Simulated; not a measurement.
**Phonon dispersion of CrB2**

The calculation used DFT PBE, scalar-relativistic, plane waves, PAW. Cutoff 420 eV, 18×18×16 k-points (Γ-centred), Gaussian smearing of 0.20 eV. Collinear spin, site moments 1.0, 0.0, 0.0 μB. Phonons by linear response, acoustic sum rule imposed.

Relaxed structure:
```yaml
crystal:
  lattice:
    - [2.96141, 0.00000, 0.00000]
    - [-1.48070, 2.56466, 0.00000]
    - [0.00000, 0.00000, 3.02500]
  atoms:
    - { symbol: Cr, position: [0.00000, 0.00000, 0.00000] }
    - { symbol: B, position: [0.33333, 0.66667, 0.50000] }
    - { symbol: B, position: [0.66667, 0.33333, 0.50000] }
```

It was relaxed at this level from a cell as deposited in COD. In a metal, frequencies and elastic constants depend on the k mesh and the smearing, soft modes and shear constants most. The q mesh is coarse, so values between its points are rough.

Force constants from linear response on a 3×3×2 q mesh.

Path: Γ–M–K–Γ–A–L–H–A | L–M | H–K. Only the points of the 3×3×2 mesh were computed; the rest is interpolation, which is rough on so few points. On the mesh no mode is imaginary. Distance along the path (Å⁻¹), then the branches (cm⁻¹, negative for imaginary):
```
0.000  0 0 0 411 411 427 523 926 926
0.306  77 95 140 418 424 452 515 924 925
0.613  137 172 193 424 440 494 572 917 924
0.919  171 198 221 432 467 471 700 898 923
1.225  182 197 237 438 462 480 763 878 922
1.402  185 200 236 439 460 491 762 862 936
1.579  193 206 233 444 456 519 761 837 958
1.755  200 216 229 448 452 547 766 811 974
1.932  203 224 224 450 450 558 785 785 979
2.286  190 212 223 442 460 523 720 852 961
2.639  152 187 201 426 461 486 605 903 935
2.993  87 108 154 422 423 465 512 923 926
3.347  0 0 0 411 411 427 523 926 926
3.606  69 69 117 409 409 440 517 925 925
3.866  126 126 206 403 403 475 502 924 924
4.126  163 163 256 397 397 485 513 924 924
4.385  176 176 271 395 395 479 530 923 923
4.691  173 179 254 408 452 483 525 924 924
4.998  170 187 226 434 488 518 570 916 926
5.304  174 194 199 454 478 529 692 885 928
5.610  178 188 196 461 471 536 767 846 928
5.787  180 186 196 475 478 533 763 840 930
5.964  180 184 197 485 520 526 755 823 935
6.141  175 190 197 497 516 565 751 798 938
6.317  173 195 195 507 507 583 769 769 940
6.671  181 185 198 500 512 538 695 851 935
7.025  169 191 216 467 499 509 591 907 928
7.378  172 180 250 414 466 484 523 923 924
7.732  176 176 271 395 395 479 530 923 923
7.862  179 187 198 462 471 532 767 847 928
8.121  184 187 210 467 468 507 766 856 926
8.381  185 191 225 465 470 474 764 868 924
8.641  182 196 236 442 462 479 763 876 922
8.770  173 195 195 507 507 583 769 769 940
9.030  178 199 199 499 499 579 772 772 945
9.290  189 208 208 480 480 571 777 777 960
9.549  199 219 219 459 459 562 783 783 974
9.809  203 224 224 450 450 558 785 785 979
```

Run time: the PBE phonon run behind this took 64 min (wall time) on one thread of Intel Xeon at 2.7 GHz, with a peak memory of 2 GiB. The command was `dft run input.yaml --threads 1 --pin off --max-ram 2560MiB --backend cpu --events-out ev --progress --plain --runs-dir out`. The host was shared, and the program was a development build.
